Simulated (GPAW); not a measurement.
# InP (P6_3mc) in GPAW: notebook

Aim: see how the results for InP move with the level of theory and the settings. Levels: LDA, PBEsol. Tasks: dielectric tensor.

Program: GPAW 26.7.0. These are calculated values, not measurements. Logs are shortened: lines on timing, memory, paths and dates and some standing lists are left out, and cuts for length are marked. The log counts tension as positive stress, the text compression.

## Step 1: Starting point

Symmetry: P6_3mc, No. 186, hexagonal system. Conventional cell: a = 4.168 Å, b = 4.168 Å, c = 6.840 Å, α = 90.00°, β = 90.00°, γ = 120.00°. Around In (site symmetry 3m) lie 4 P at 2.55 to 2.56 Å. Around P (site symmetry 3m) lie 4 In at 2.55 to 2.56 Å.

Measurements of this composition are mostly on another form, of space group No. 216.

## Step 2: Dielectric tensor, LDA

The input, run.py:

```python
import numpy as np
from ase import Atoms
from ase.dft.bandgap import bandgap
from ase.io import write
from gpaw import GPAW, PW
from gpaw.response.df import DielectricFunction

atoms = Atoms(['In', 'In', 'P', 'P'],
              cell=[[4.1681106533, 0.0, 0.0],
                    [-2.0840553266, 3.6096897115, 0.0],
                    [0.0, 0.0, 6.83999007]],
              scaled_positions=[[0.3333333333, 0.6666666667, 0.00019625],
                                [0.6666666667, 0.3333333333, 0.50019625],
                                [0.3333333333, 0.6666666667, 0.37480475],
                                [0.6666666667, 0.3333333333, 0.87480475]],
              pbc=True)

calc = GPAW(mode=PW(450),
            xc='LDA',
            kpts={'size': (6, 6, 3), 'gamma': True},
            occupations={'name': 'fermi-dirac', 'width': 0.001},
            nbands=31,
            convergence={'density': 1e-06},
            maxiter=150,
            txt='gpaw.txt')
atoms.calc = calc
energy = atoms.get_potential_energy()
calc.write('gs.gpw')
write('result.traj', atoms)
print(f'Energy: {energy:.6f} eV')
print('Fermi level:', round(calc.get_fermi_level(), 4), 'eV')
print(f'Gap: {bandgap(calc)[0]:.4f} eV, direct: {bandgap(calc, direct=True)[0]:.4f} eV')

for size in [(9, 9, 5), (13, 13, 7)]:
    name = 'x'.join(str(n) for n in size)
    dense = calc.fixed_density(kpts={'size': size, 'gamma': True},
                               nbands=64, convergence={'bands': 58, 'eigenstates': 1e-7},
                               update_fermi_level=True, txt=f'dense-{name}.txt')
    dense.write(f'{name}.gpw', mode='all')
    df = DielectricFunction(f'{name}.gpw', frequencies=np.array([0.0]), hilbert=False, eta=0.001,
                            ecut=80, nbands=58, intraband=False, txt=f'df-{name}.txt')
    for xc in ['RPA', 'LR0.2', 'LR0.1']:
        for direction in ['x', 'y', 'z', [0, 1, 1], [1, 0, 1], [1, 1, 0]]:
            e0, e = df.get_macroscopic_dielectric_constant(xc=xc, direction=direction)
            print(f'{name} {xc} {direction}: {e0:.4f} without, {e:.4f} with local fields')
```

Potentials or basis: the program's PAW data sets (release 1.2.1) made for this functional, pw.

Run with:

```
OMP_NUM_THREADS=1 python run.py
```

gpaw.txt:

```text
__  _  _
 | _ |_)|_||  |
 |__||  | ||/\| - 26.7.0

Input parameters:
  mode=PW(ecut=450.00000000000006),
  convergence={'density': 1e-06},
  kpts=MonkhorstPack(size=(6, 6, 3), gamma=True),
  maxiter=150,
  nbands=31,
  occupations=Occupations(name='fermi-dirac', width=0.001),
  xc=XC(name='LDA')

Diagonalizing LCAO Hamiltonian
Converting LCAO to pw mode

            P

            In
        P

        In

Atoms  # Å, Bohr magnetons
|   | symbol |         x |        y |        z |    initial magnetic moments |
|---|--------|-----------|----------|----------|-----------------------------|
| 0 |     In | -0.000000 | 2.406460 | 0.001342 | ( 0.0000,  0.0000,  0.0000) |
| 1 |     In |  2.084055 | 1.203230 | 3.421337 | ( 0.0000,  0.0000,  0.0000) |
| 2 |      P | -0.000000 | 2.406460 | 2.563661 | ( 0.0000,  0.0000,  0.0000) |
| 3 |      P |  2.084055 | 1.203230 | 5.983656 | ( 0.0000,  0.0000,  0.0000) |

Unit cell  # Å
| periodic |         x |        y |        z |  lengths |     angles |
|----------|-----------|----------|----------|----------|------------|
|      yes |  4.168111 | 0.000000 | 0.000000 | 4.168111 |  90.000000 |
|      yes | -2.084055 | 3.609690 | 0.000000 | 4.168111 |  90.000000 |
|      yes |  0.000000 | 0.000000 | 6.839990 | 6.839990 | 120.000000 |

Number of symmetries: 6
Symmetry operations  # r_c * U_cc + t_c -> r_c
|   | kind |            matrix            |
|---|------|------------------------------|
| 0 |  σ   |  1, 1, 0,  0,-1, 0,  0, 0, 1 |
| 1 |  E   |  1, 0, 0,  0, 1, 0,  0, 0, 1 |
| 2 |  C3  |  0, 1, 0, -1,-1, 0,  0, 0, 1 |
| 3 |  σ   |  0,-1, 0, -1, 0, 0,  0, 0, 1 |
| 4 |  σ   | -1, 0, 0,  1, 1, 0,  0, 0, 1 |
| 5 |  C3  | -1,-1, 0,  1, 0, 0,  0, 0, 1 |

BZ-sampling:
  Number of BZ points: 108
  Number of IBZ points: 17

  Monkhorst-Pack size: [6, 6, 3]
  Monkhorst-Pack shift: [0.08333333333333333, 0.08333333333333333, 0.0]

K-points  # in reciprocal-cell coordinates
|     |                                coordinates |     weight |
|-----|--------------------------------------------|------------|
|   0 | (  0.00000000,   0.00000000,   0.00000000) | 0.00925926 |
|   1 | (  0.00000000,   0.00000000,   0.33333333) | 0.01851852 |
|   2 | (  0.16666667,   0.00000000,  -0.33333333) | 0.05555556 |
|   3 | (  0.16666667,   0.00000000,   0.00000000) | 0.05555556 |
|   4 | (  0.16666667,   0.00000000,   0.33333333) | 0.05555556 |
|   5 | (  0.33333333,  -0.16666667,   0.00000000) | 0.05555556 |
|   6 | (  0.33333333,  -0.16666667,   0.33333333) | 0.11111111 |
|   7 | (  0.33333333,   0.00000000,  -0.33333333) | 0.05555556 |
|   8 | (  0.33333333,   0.00000000,   0.00000000) | 0.05555556 |
|   9 | (  0.33333333,   0.00000000,   0.33333333) | 0.05555556 |
| ... |                                            |            |
|  16 | (  0.50000000,   0.50000000,   0.33333333) | 0.05555556 |

Plane wave coefficients: 2253
Cutoff: 450.00000000000006 eV

Spin-components: 1 (collinear spins)
Bands:           31
Projectors:      22
Spin-degeneracy: 2
Datatype:        complex128

Parallelization:
  kpt:    1
  domain: 1
  band:   1

Density:
  Valence electrons: 36.0
  Components: 1
  Grid points: [21 21 35]
  Charge: 0.0  # |e|

Potential:
  Grid points: [21 21 35]

species:
  In:
    name:    Indium
    Z:       49.0
    valence: 13
    core:    36
    charge:  0.0  # [|e|]
    compensation charges:
      type: gauss
      rc: 0.36  # [Å]
      lmax: 2
    cutoffs:
      filter: 2.09  # [Å]
      core: 2.48  # [Å]
    projectors
    | kind |    occ | energy [eV] | rcut [Å] |
    |------|--------|-------------|----------|
    |   5s |  2.000 |      -8.474 |    1.185 |
    |   5p |  1.000 |      -2.700 |    1.244 |
    |   4d | 10.000 |     -18.723 |    1.148 |
    |    s |        |      18.738 |    1.185 |
    |    p |        |      24.512 |    1.244 |
    |    d |        |       8.489 |    1.148 |

    Using partial waves for In as LCAO basis

  P:
    name:    Phosphorus
    Z:       15.0
    valence: 5
    core:    10
    charge:  0.0  # [|e|]
    compensation charges:
      type: gauss
      rc: 0.30  # [Å]
      lmax: 2
    cutoffs:
      filter: 1.69  # [Å]
      core: 1.81  # [Å]
    projectors
    | kind |    occ | energy [eV] | rcut [Å] |
    |------|--------|-------------|----------|
    |   3s |  2.000 |     -14.015 |    0.953 |
    |   3p |  3.000 |      -5.596 |    0.953 |
    |    s |        |      13.197 |    0.953 |
    |    p |        |      21.615 |    0.953 |
    |    d |        |       0.000 |    0.953 |

    Using partial waves for P as LCAO basis

Reference energy: -338213.792458  # eV

eigensolver:
  PPCG
  Converge bands: occupied
  niter=2

density mixing:
  MSR1-Mixer
  Pratt-step length: 0.05
  Maximum mixing coefficient: 0.75
  Old densities: 10
  SVD Regularization: 0.005
  Good broyden scale: 1.0
  Trust region scale: 1.0
  Backstep threshold: 4.0
  History deletion threshold: 6.0
  Fourier metric: weight=20.0, sigma=0.015

occupation numbers:
  Fermi-Dirac:
    width: 0.0010  # eV

poisson solver:
  ecut: 3600.0000000000005  # eV

xc functional:
  name: None

convergence criteria:
- Maximum integral of absolute [dens]ity change: 1e-06 electrons / valence electron
- Maximum [total energy] change in last 3 cyles: 0.0005 eV / valence electron
- Maximum integral of absolute [eigenst]ate change: 4e-08 eV^2 / valence electron
maximum number of iterations: 150

SCF iterations
|iter     | |      energy | eigst |  dens |
|---------|-|-------------|-------|-------|
|iter:   1| |  -20.366743 | -0.35 |       |
|iter:   2| |  -20.221205 | -2.20 | -1.13 |
|iter:   3| |  -19.646244 | -1.74 | -1.18 |
|iter:   4| |  -19.633360 | -3.27 | -1.75 |
|iter:   5| |  -19.632119c| -3.99 | -2.31 |
|iter:   6| |  -19.632154c| -5.32 | -3.03 |
|iter:   7| |  -19.632158c| -6.18 | -3.54 |
|iter:   8| |  -19.632156c| -6.85 | -3.83 |
|iter:   9| |  -19.632156c| -7.54c| -4.89 |
|iter:  10| |  -19.632156c| -8.29c| -5.44 |
|iter:  11| |  -19.632156c| -8.73c| -5.79 |
|iter:  12| |  -19.632156c| -9.16c| -6.19c|

Converged in 12 steps
Energy contributions relative to reference atoms: (reference = -338213.792458)

Energy contributions:
  Kinetic:          35.409737
  Coulomb:         -33.185445
  Zero:              0.346825
  External:          0.000000
  Xc:              -22.203273
  Entropy:          -0.000000
  Spinorbit:         0.000000
  ----------------------------
  Free energy:     -19.632156
  Extrapolated:    -19.632156

dipole moment: (0.000001, 0.000002, -19.891437)  # |e|*Ang

Fermi level: 4.510
Eigenvalues  # (at kpt = [0.000, 0.000, 0.000])
| band index |      eig [eV] | occ [0-2] |
|------------|---------------|-----------|
|          0 |        -9.715 |     2.000 |
|        ... |               |           |
|         10 |        -6.979 |     2.000 |
|         11 |        -5.281 |     2.000 |
|         12 |        -1.295 |     2.000 |
|         13 |         3.457 |     2.000 |
|         14 |         3.457 |     2.000 |
|         15 |         4.380 |     2.000 |
[... 8 lines left out ...]
|         24 |         9.804 |     0.000 |
|         25 |        11.889 |     0.000 |
|        ... |               |           |
|         30 |        14.000 |     0.000 |

Gap: 0.414 eV
Transition (v -> c):
  (s=0, k=0, n=17, [0.00, 0.00, 0.00]) -> (s=0, k=0, n=18, [0.00, 0.00, 0.00])
No difference between direct/indirect transitions
# Writing to gs.gpw (mode='')
```

Wall time 6.3 min (1 thread of Intel Xeon 6975P-C (Granite Rapids), shared host); peak memory 0.83 GiB.

What came out:

```yaml
Free_energy: -19.6322 eV
Band_gap_on_the_k_mesh: 0.41 eV, direct
Electronic_dielectric_tensor_diagonal: 14.16, 14.16, 12.96
```

Electronic dielectric tensor:
```
14.16  0.00  0.00
 0.00 14.16  0.00
 0.00  0.00 12.96
```

Caveat: the dielectric constant isn't converged in the k mesh; the gap is small at this level, which inflates the dielectric constant; the long-wavelength limit can be off by a per cent or two; spin-orbit coupling is left out, which moves the levels of the heavy elements; an odd mesh through Γ misses points on the zone boundary, where band edges often lie.

## Step 3: Dielectric tensor, PBEsol

Changes to run.py since step 2:

```diff
@@ -4,4 +4,6 @@
 from ase.io import write
-from gpaw import GPAW, PW
+from gpaw import GPAW, PW, setup_paths
 from gpaw.response.df import DielectricFunction
+
+setup_paths.insert(0, '.')
 
@@ -18,3 +20,3 @@
 calc = GPAW(mode=PW(450),
-            xc='LDA',
+            xc='PBEsol',
             kpts={'size': (6, 6, 3), 'gamma': True},
@@ -41,3 +43,3 @@
                             ecut=80, nbands=58, intraband=False, txt=f'df-{name}.txt')
-    for xc in ['RPA', 'LR0.2', 'LR0.1']:
+    for xc in ['RPA', 'LR0.1', 'ALDA_X']:
         for direction in ['x', 'y', 'z', [0, 1, 1], [1, 0, 1], [1, 1, 0]]:
```

Potentials or basis: PAW data sets generated in the run's folder for this functional, pw.

Run with:

```
gpaw-setup -f PBEsol In P
OMP_NUM_THREADS=1 python run.py
```

gpaw.txt:

```text
__  _  _
 | _ |_)|_||  |
 |__||  | ||/\| - 26.7.0

Input parameters:
  mode=PW(ecut=450.00000000000006),
  convergence={'density': 1e-06},
  kpts=MonkhorstPack(size=(6, 6, 3), gamma=True),
  maxiter=150,
  nbands=31,
  occupations=Occupations(name='fermi-dirac', width=0.001),
  xc=XC(name='PBEsol')

Diagonalizing LCAO Hamiltonian
Converting LCAO to pw mode

            P

            In
        P

        In

Atoms  # Å, Bohr magnetons
|   | symbol |         x |        y |        z |    initial magnetic moments |
|---|--------|-----------|----------|----------|-----------------------------|
| 0 |     In | -0.000000 | 2.406460 | 0.001342 | ( 0.0000,  0.0000,  0.0000) |
| 1 |     In |  2.084055 | 1.203230 | 3.421337 | ( 0.0000,  0.0000,  0.0000) |
| 2 |      P | -0.000000 | 2.406460 | 2.563661 | ( 0.0000,  0.0000,  0.0000) |
| 3 |      P |  2.084055 | 1.203230 | 5.983656 | ( 0.0000,  0.0000,  0.0000) |

Unit cell  # Å
| periodic |         x |        y |        z |  lengths |     angles |
|----------|-----------|----------|----------|----------|------------|
|      yes |  4.168111 | 0.000000 | 0.000000 | 4.168111 |  90.000000 |
|      yes | -2.084055 | 3.609690 | 0.000000 | 4.168111 |  90.000000 |
|      yes |  0.000000 | 0.000000 | 6.839990 | 6.839990 | 120.000000 |

Number of symmetries: 6
Symmetry operations  # r_c * U_cc + t_c -> r_c
|   | kind |            matrix            |
|---|------|------------------------------|
| 0 |  σ   |  1, 1, 0,  0,-1, 0,  0, 0, 1 |
| 1 |  E   |  1, 0, 0,  0, 1, 0,  0, 0, 1 |
| 2 |  C3  |  0, 1, 0, -1,-1, 0,  0, 0, 1 |
| 3 |  σ   |  0,-1, 0, -1, 0, 0,  0, 0, 1 |
| 4 |  σ   | -1, 0, 0,  1, 1, 0,  0, 0, 1 |
| 5 |  C3  | -1,-1, 0,  1, 0, 0,  0, 0, 1 |

BZ-sampling:
  Number of BZ points: 108
  Number of IBZ points: 17

  Monkhorst-Pack size: [6, 6, 3]
  Monkhorst-Pack shift: [0.08333333333333333, 0.08333333333333333, 0.0]

K-points  # in reciprocal-cell coordinates
|     |                                coordinates |     weight |
|-----|--------------------------------------------|------------|
|   0 | (  0.00000000,   0.00000000,   0.00000000) | 0.00925926 |
|   1 | (  0.00000000,   0.00000000,   0.33333333) | 0.01851852 |
|   2 | (  0.16666667,   0.00000000,  -0.33333333) | 0.05555556 |
|   3 | (  0.16666667,   0.00000000,   0.00000000) | 0.05555556 |
|   4 | (  0.16666667,   0.00000000,   0.33333333) | 0.05555556 |
|   5 | (  0.33333333,  -0.16666667,   0.00000000) | 0.05555556 |
|   6 | (  0.33333333,  -0.16666667,   0.33333333) | 0.11111111 |
|   7 | (  0.33333333,   0.00000000,  -0.33333333) | 0.05555556 |
|   8 | (  0.33333333,   0.00000000,   0.00000000) | 0.05555556 |
|   9 | (  0.33333333,   0.00000000,   0.33333333) | 0.05555556 |
| ... |                                            |            |
|  16 | (  0.50000000,   0.50000000,   0.33333333) | 0.05555556 |

Plane wave coefficients: 2253
Cutoff: 450.00000000000006 eV

Spin-components: 1 (collinear spins)
Bands:           31
Projectors:      22
Spin-degeneracy: 2
Datatype:        complex128

Parallelization:
  kpt:    1
  domain: 1
  band:   1

Density:
  Valence electrons: 36.0
  Components: 1
  Grid points: [21 21 35]
  Charge: 0.0  # |e|

Potential:
  Grid points: [21 21 35]

species:
  In:
    name:    Indium
    Z:       49.0
    valence: 13
    core:    36
    charge:  0.0  # [|e|]
    compensation charges:
      type: gauss
      rc: 0.36  # [Å]
      lmax: 2
    cutoffs:
      filter: 2.09  # [Å]
      core: 2.48  # [Å]
    projectors
    | kind |    occ | energy [eV] | rcut [Å] |
    |------|--------|-------------|----------|
    |   5s |  2.000 |      -8.248 |    1.185 |
    |   5p |  1.000 |      -2.521 |    1.244 |
    |   4d | 10.000 |     -18.596 |    1.148 |
    |    s |        |      18.964 |    1.185 |
    |    p |        |      24.691 |    1.244 |
    |    d |        |       8.615 |    1.148 |

    Using partial waves for In as LCAO basis

  P:
    name:    Phosphorus
    Z:       15.0
    valence: 5
    core:    10
    charge:  0.0  # [|e|]
    compensation charges:
      type: gauss
      rc: 0.30  # [Å]
      lmax: 2
    cutoffs:
      filter: 1.69  # [Å]
      core: 1.81  # [Å]
    projectors
    | kind |    occ | energy [eV] | rcut [Å] |
    |------|--------|-------------|----------|
    |   3s |  2.000 |     -13.916 |    0.953 |
    |   3p |  3.000 |      -5.479 |    0.953 |
    |    s |        |      13.296 |    0.953 |
    |    p |        |      21.732 |    0.953 |
    |    d |        |       0.000 |    0.953 |

    Using partial waves for P as LCAO basis

Reference energy: -338379.001931  # eV

eigensolver:
  PPCG
  Converge bands: occupied
  niter=2

density mixing:
  MSR1-Mixer
  Pratt-step length: 0.05
  Maximum mixing coefficient: 0.75
  Old densities: 10
  SVD Regularization: 0.005
  Good broyden scale: 1.0
  Trust region scale: 1.0
  Backstep threshold: 4.0
  History deletion threshold: 6.0
  Fourier metric: weight=20.0, sigma=0.015

occupation numbers:
  Fermi-Dirac:
    width: 0.0010  # eV

poisson solver:
  ecut: 3600.0000000000005  # eV

xc functional:
  name: PBEsol with 2 nearest neighbor stencil

convergence criteria:
- Maximum integral of absolute [dens]ity change: 1e-06 electrons / valence electron
- Maximum [total energy] change in last 3 cyles: 0.0005 eV / valence electron
- Maximum integral of absolute [eigenst]ate change: 4e-08 eV^2 / valence electron
maximum number of iterations: 150

SCF iterations
|iter     | |      energy | eigst |  dens |
|---------|-|-------------|-------|-------|
|iter:   1| |  -19.312027 | -0.40 |       |
|iter:   2| |  -19.169932 | -2.26 | -1.13 |
|iter:   3| |  -18.619631 | -1.73 | -1.17 |
|iter:   4| |  -18.611631 | -3.22 | -1.75 |
|iter:   5| |  -18.610907c| -3.98 | -2.30 |
|iter:   6| |  -18.610969c| -5.25 | -3.04 |
|iter:   7| |  -18.610975c| -6.20 | -3.55 |
|iter:   8| |  -18.610974c| -6.86 | -3.84 |
|iter:   9| |  -18.610974c| -8.29c| -4.83 |
|iter:  10| |  -18.610974c| -8.85c| -5.45 |
|iter:  11| |  -18.610974c| -9.26c| -5.74 |
|iter:  12| |  -18.610974c| -9.64c| -6.37c|

Converged in 12 steps
Energy contributions relative to reference atoms: (reference = -338379.001931)

Energy contributions:
  Kinetic:          37.779420
  Coulomb:         -35.346250
  Zero:              0.392400
  External:          0.000000
  Xc:              -21.436544
  Entropy:          -0.000000
  Spinorbit:         0.000000
  ----------------------------
  Free energy:     -18.610974
  Extrapolated:    -18.610974

dipole moment: (0.000002, 0.000002, -19.779962)  # |e|*Ang

Fermi level: 4.662
Eigenvalues  # (at kpt = [0.000, 0.000, 0.000])
| band index |      eig [eV] | occ [0-2] |
|------------|---------------|-----------|
|          0 |        -9.558 |     2.000 |
|        ... |               |           |
|         10 |        -6.818 |     2.000 |
|         11 |        -5.125 |     2.000 |
|         12 |        -1.104 |     2.000 |
|         13 |         3.610 |     2.000 |
|         14 |         3.610 |     2.000 |
|         15 |         4.529 |     2.000 |
[... 8 lines left out ...]
|         24 |         9.992 |     0.000 |
|         25 |        12.124 |     0.000 |
|        ... |               |           |
|         30 |        14.148 |     0.000 |

Gap: 0.552 eV
Transition (v -> c):
  (s=0, k=0, n=17, [0.00, 0.00, 0.00]) -> (s=0, k=0, n=18, [0.00, 0.00, 0.00])
No difference between direct/indirect transitions
# Writing to gs.gpw (mode='')
```

stdout:

```text
Energy: -18.610974 eV
Fermi level: 4.6622 eV
Gap: 0.5519 eV, direct: 0.5519 eV
9x9x5 RPA x: 15.7591 without, 14.5180 with local fields
9x9x5 RPA y: 15.7591 without, 14.5180 with local fields
9x9x5 RPA z: 14.5946 without, 13.3619 with local fields
9x9x5 RPA [0, 1, 1]: 15.1769 without, 13.9400 with local fields
[... 23 lines left out ...]
13x13x7 LR0.1 [0, 1, 1]: 12.7089 without, 12.4400 with local fields
13x13x7 LR0.1 [1, 0, 1]: 12.7089 without, 12.4400 with local fields
13x13x7 LR0.1 [1, 1, 0]: 12.7956 without, 12.5436 with local fields
13x13x7 ALDA_X x: 12.7956 without, 12.0764 with local fields
13x13x7 ALDA_X y: 12.7956 without, 12.0764 with local fields
13x13x7 ALDA_X z: 12.6221 without, 11.9046 with local fields
13x13x7 ALDA_X [0, 1, 1]: 12.7089 without, 11.9905 with local fields
13x13x7 ALDA_X [1, 0, 1]: 12.7089 without, 11.9905 with local fields
13x13x7 ALDA_X [1, 1, 0]: 12.7956 without, 12.0764 with local fields
```

Run time: 13 min. Hardware: 1 thread of Intel Xeon Platinum 8375C at 2.90GHz (Ice Lake), shared host; peak memory 2 GiB.

Results:

```yaml
Free_energy: -18.6110 eV
Band_gap_on_the_k_mesh: 0.55 eV, direct
Electronic_dielectric_tensor_diagonal: 11.57, 11.57, 11.39
```

Electronic dielectric tensor:
```
11.57  0.00  0.00
 0.00 11.57  0.00
 0.00  0.00 11.39
```

Caveat: the dielectric constant isn't converged in the k mesh; the gap is small at this level, which inflates the dielectric constant; the long-wavelength limit can be off by a per cent or two; spin-orbit coupling is left out, which moves the levels of the heavy elements; an odd mesh through Γ misses points on the zone boundary, where band edges often lie.
